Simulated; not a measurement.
# Ca2AsI: a vibration from a frozen displacement

The calculation used an electronic-structure code, DFT r2SCAN, scalar-relativistic, plane waves, PAW. Cutoff 500 eV, Γ-centred 6×6×6 k-points, Gaussian smearing of 0.05 eV. Spin–orbit coupling is left out, which matters for the heavy elements here. No spin polarisation. Energies are free energies at this smearing, counted from the undisturbed cell; pressure is positive in compression.

Reference structure (as given, not relaxed at this level; it stands at -0.2 GPa, and it needn't be the usual structure):

```xyz
4
Lattice="2.1985 1.2693 7.4300 -2.1985 1.2693 7.4300 0.0000 -2.5386 7.4300" Properties=species:S:1:pos:R:3 pbc="T T T"
Ca    0.0000    0.0000    5.1557
Ca    0.0000    0.0000   17.1343
As    0.0000    0.0000   11.1450
I     0.0000    0.0000    0.0000
```

Every I atom is moved by x along the Cartesian unit vector (0.707, 0.707, 0.000); the cell and all other atoms stay fixed. The cell's volume is 124.40 Å³; the moved atoms weigh 126.904 u together and the others 155.078 u. Some rows repeat others by symmetry and weren't run.

```
  x (Å)  ΔE (meV/cell) total force on the moved atoms along the move (eV/Å) pressure (GPa)
-0.3000          42.91                                                0.2942          0.1268
-0.2625          32.63                                                0.2542          0.0607
-0.2250          23.83                                                0.2155          0.0032
-0.1500          10.49                                                0.1410         -0.0854
-0.0750           2.61                                                0.0697         -0.1387
 0.0000           0.00                                                0.0000         -0.1565
 0.0750           2.61                                               -0.0697         -0.1387
 0.1500          10.49                                               -0.1410         -0.0854
 0.2250          23.83                                               -0.2155          0.0032
 0.2625          32.63                                               -0.2542          0.0607
 0.3000          42.91                                               -0.2942          0.1268
```

Q: What frequency belongs to this motion?

A: The force constant is k = −dF/dx = 0.930 eV/Å², from the parabola through x = -0.0750, 0 and 0.0750. In every cell the moved atoms swing against the rest, so the mass is μ = m₁m₂/(m₁ + m₂) = 69.792 u, and ν̃ = 521.5 cm⁻¹ × √(|k|/μ) = 60 cm⁻¹. The pattern needn't be a normal mode: ν̃² is then a weighted mean of the squared nonzero frequencies at the zone centre of this cell, taken without macroscopic field, so it lies between the lowest and the highest of them.

Q: How far does the harmonic law reach?

A: At x = -0.300 Å, kx²/2 = 41.83 meV against the computed 42.91 meV (+2.6 %): the well is still close to harmonic there.

Q: The pressure changes with x². What does that say about the frequency under compression?

A: With E = k(V)x²/2, k ∝ V^(−2γ) and x scaling with the cell as V^(1/3), P − P0 = −∂E/∂V = (2γ − 2/3) ΔE/V. At x = 0.1500 Å, V(P − P0) = 124.40 × 0.07109 / 160.2 eV = 55.20 meV and ΔE = 10.49 meV, so γ = 1/3 + V(P − P0)/(2ΔE) = 2.96. This is the Grüneisen parameter of the motion under uniform scaling of the cell: shrinking the cell evenly by 1 % in volume raises the frequency by about 2.96 %.

Timing: 6 of the runs behind this (r2SCAN single point; inputs of 4 atoms) took 16 s to 2.4 min of wall time each (median 99 s), on one thread of Arm Neoverse V1 or Arm Neoverse V2. Launch command: `dft run input.yaml --threads 1 --pin off --max-ram 2560MiB --backend cpu --events-out ev --progress --plain --runs-dir out`. The hosts were shared, so the times are rough. The program was a development build.
